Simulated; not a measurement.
FeSb, 4 atoms in the cell. It takes space group P6_3/mmc (No. 194, hexagonal). The conventional cell has a = 4.060 Å, b = 4.060 Å, c = 5.130 Å, α = 90.00°, β = 90.00°, γ = 120.00°. Sb (site symmetry -6m2) is surrounded by 6 Fe at 2.67 Å. Fe (site symmetry -3m) is surrounded by 2 Fe at 2.56 Å and 6 Sb at 2.67 Å. 

- Program: an electronic-structure code
- Task: single point
- Functional: PBE
- Potentials or basis: built-in PAW
- Cutoff: 420 eV (not typed: the program's choice for these potentials)
- k mesh: 8 × 8 × 5
- Occupations: gaussian, width 0.021 eV
- Spin: collinear spin, ferromagnetic start
- Starting moments: [0.0, 0.0, 3.0, 3.0] μB

Potentials or basis: built-in PAW.

Run with:

```sh
$ dft run input.yaml --threads 2 --pin off --max-ram 5632MiB --backend cpu --events-out ev --progress --plain --runs-dir out
```

Hardware: 2 threads of Intel(R) Xeon(R) Platinum 8488C (Sapphire Rapids), on a shared host.

**Question.** How long does it take, and how much memory?

**Answer.** Run time: 8.5 s on 2 threads of Intel(R) Xeon(R) Platinum 8488C (Sapphire Rapids), with other jobs on the host, peak memory 0.53 GiB. Counts: scf iterations 18, plane waves 1421, k points 30, bands 41.
